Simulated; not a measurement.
ZrTi under changes of volume

One of the cells (20.594 Å³/atom); the others are scaled copies at fixed shape and fractional positions:

```
Zr Ti
1.0
     3.10899    0.00000    0.00000
    -1.55450    2.69247    0.00000
     0.00000    0.00000    4.92047
Zr Ti
1 1
Direct
  0.00000 0.00000 0.00000
  0.33333 0.66667 0.50000
```

The cell comes from a database or a generator and needn't be the stable form of this composition.

* Program: an electronic-structure code
* Functional: PBE
* Potentials or basis: built-in PAW
* Cutoff: 420 eV (not typed: the program's choice for these potentials)
* k mesh: 10 × 10 × 6
* Occupations: fermi-dirac, width 0.05 eV
* Spin: no spin polarisation

| volume (Å³/atom) | energy over the lowest point (meV/atom) | pressure (GPa) |
| --- | --- | --- |
| 19.359 | 19.99 | 6.1 |
| 19.771 | ? | ? |
| 20.182 | 1.04 | 1.5 |
| 20.594 | 0.00 | -0.5 |
| 21.006 | 3.94 | -2.4 |
| 21.418 | 12.42 | -4.1 |
| 21.830 | 25.04 | -5.6 |

Question: What does the run at 19.771 Å³/atom give?

Answer: Energy over the lowest point 7.53 meV/atom; pressure 3.7 GPa.

Worked out: A Birch-Murnaghan fit of order 3 (a polynomial in V^(-2/3)) to the other rows has its minimum at 20.47 Å³/atom with B0 = V·E''(V) = 99 GPa and B' = 3.6 at fixed shape and positions, which overstates the stiffness. It gives 7.52 meV/atom at 19.771 Å³/atom, against the run's 7.53, and -dE/dV = 3.7 GPa, against 3.7.

Energies are extrapolated to zero smearing.

Cost: 7 timed runs behind this (PBE single point; inputs of 2 atoms) needed 0.65 to 0.94 s of wall time each (median 0.68 s), on 2 threads of AMD EPYC 9R45 (Zen 5). Launch command: `dft run input.yaml --threads 2 --pin off --max-ram 5120MiB --backend cpu --events-out ev --progress --plain --runs-dir out`. The hosts were shared, and the program was a development build.
